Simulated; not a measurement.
Level of theory: DFT PBE, scalar-relativistic, plane waves, PAW.

Settings: cutoff 420 eV, Γ-centred mesh 14×14×8 on the computed 2-atom cell, Gaussian smearing of 0.10 eV; no spin polarisation.

Structure with the computed forces (eV/Å) in the last three columns:

```xyz
2
Lattice="1.6410 -2.3180 0.0000 1.6410 2.3180 0.0000 0.0000 0.0000 4.6459" Properties=species:S:1:pos:R:3:forces:R:3 pbc="T T T" pressure_GPa=-0.58
Ti    1.7310    0.0000    2.3230   -0.3030    0.0000    0.0000
Nb    0.0000    0.0000    0.0000    0.3030    0.0000    0.0000
```

Stress tensor (GPa, compression positive):

```
-0.95  0.00  0.00
 0.00 -0.46  0.00
 0.00  0.00 -0.34
```

Time and hardware: the PBE single point behind this (2 atoms in its input) took 14 s of wall time on one thread (processor not recorded). The program was a development build.
